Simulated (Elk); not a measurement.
An Elk run on PdPt with settings drawn from a wide range, so not all are converged; totals and levels move with the basis, and no second program has checked them. Computed with Elk 11.2.3 with local patches, DFT, LDA (Perdew-Wang), all-electron APW+lo, Dirac cores, scalar-relativistic bands. Elk's input is in atomic units.

Command: `OMP_NUM_THREADS=1 elk` The run took 83 s on 1 thread of Intel(R) Xeon(R) Platinum 8259CL CPU @ 2.50GHz (Skylake/Cascade Lake), with other jobs on the host, peak memory 0.08 GiB.

```
tasks
  0
  110
  115
  10
  21

xctype
  3

rgkmax
  6.5

gmaxvr
  12

lmaxapw
  10

lmaxo
  8

lmaxi
  2

nrmtscf
  1

nempty
  6

epspot
  1e-07

epsengy
  0.0001

maxscl
  100

swidth
  0.004

stype
  3

lradstp
  2

mixtype
  3

hmaxvr
  4

tforce
  .false.

lorbcnd
  .true.

sppath
  './'

avec
  2.61424957327 1.50933769487 8.61784440853
  -2.61424957327 1.50933769487 8.61784440853
  0.00000000000 -3.01867538971 8.61784440853

atoms
  2
  'Pd.in'
  1
  0.000000000000 0.000000000000 0.000000000000   0.000 0.000 0.000
  'Pt.in'
  1
  0.500000000000 0.500000000000 0.500000000000   0.000 0.000 0.000

ngridk
  7 7 7

wplot
  120 100 1
  -0.55 0.3

plot1d
  9 30
  0.0000000000 0.0000000000 0.0000000000
  0.5000000000 0.5000000000 0.5000000000
  0.8128837586 0.1871162414 0.5000000000
  0.5000000000 -0.1871162414 0.1871162414
  0.5000000000 0.0000000000 0.0000000000
  0.0000000000 0.0000000000 0.0000000000
  0.3435581207 -0.3435581207 0.0000000000
  0.6564418793 0.0000000000 0.3435581207
  0.5000000000 -0.0000000000 0.5000000000
```

Muffin-tin radii in the species files: Pd 1.90, Pt 2.05 bohr.

Structure from Materials Project entry mp-1219908 (possibly hypothetical), not relaxed further.

Spin polarisation is left out, and whether a magnetic state lies lower isn't shown here.

No spin–orbit coupling, which matters for the heavy atoms here.

Task: What does the run give?

Result: It converged; total energy -23478.6320 Ha, charge error 0.0074 e; sphere charges Pd1 42.72, Pt2 74.62 e; gap none; Pd1 core levels 1s 24121.8, 2s 3521.5, 2p1/2 3268.4, 2p3/2 3109.3, 3s 633.9, 3p1/2 533.9, 3p3/2 506.2, 3d3/2 328.4, 3d5/2 322.9 eV below the Fermi level; 19 SCF iterations.
